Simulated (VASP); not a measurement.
The system is InBi.

```
In Bi
1.0
     4.95890    0.00000    0.00000
     0.00000    4.95890    0.00000
     0.00000    0.00000    4.83960
In Bi
2 2
Direct
  0.00000 0.00000 0.00000
  0.50000 0.50000 0.00000
  0.00000 0.50000 0.39180
  0.50000 0.00000 0.60820
```

```yaml
Program: VASP 6.6.1
Task: relaxation of cell and atoms
Functional: PBEsol
Potentials_or_basis: VASP PAW PBE potentials, release 64 (In_d, Bi_d)
Cutoff: 600 eV
k_mesh: 8 × 8 × 8
Occupations: methfessel-paxton, width 0.1 eV
Spin: no spin polarisation
```

At the start: pressure -0.7 GPa; volume 29.75 Å³/atom.

**Question.** Where does the relaxation end?

**Answer.** Over 14 steps the energy falls by 3.3 meV/atom and the volume is 29.21 Å³/atom (-1.8 %); space group P4/nmm (No. 129, to 0.05 Å).

Step by step:
```tsv
step	energy change (eV)	largest force (eV/Å)	pressure (GPa)	volume (Å³)
1	0.0000	0.1048	-0.68	119.01
2	-0.0070	0.1285	0.22	116.84
3	-0.0070	0.1285	0.24	116.76
4	-0.0104	0.0882	0.15	116.89
5	-0.0121	0.0461	0.04	117.05
6	-0.0123	0.0338	0.02	117.10
7	-0.0123	0.0306	0.01	117.11
8	-0.0125	0.0253	-0.05	117.17
9	-0.0127	0.0110	-0.18	117.32
10	-0.0128	0.0101	-0.15	117.28
11	-0.0129	0.0081	-0.11	117.16
12	-0.0130	0.0051	-0.04	116.91
13	-0.0130	0.0072	-0.04	116.89
14	-0.0131	0.0098	-0.01	116.83
```

Final structure:
```
CELL_PARAMETERS angstrom
4.89755 0.00000 0.00000
0.00000 4.89755 0.00000
0.00000 0.00000 4.87067
ATOMIC_POSITIONS crystal
In 0.00000 0.00000 0.00000
In 0.50000 0.50000 0.00000
Bi 0.00000 0.50000 0.39993
Bi 0.50000 0.00000 0.60007
```

Caveat: the PAW data sets were made with another functional, which shifts forces and pressure a little.

Run time: the PBEsol cell relaxation behind this (4 atoms in its input) needed 8.8 min of wall time on 4 MPI ranks of Intel Xeon Platinum 8259CL (Skylake/Cascade Lake). The command was `mpirun -np 4 vasp_std > vasp.out`. The host was shared, so the time is rough.
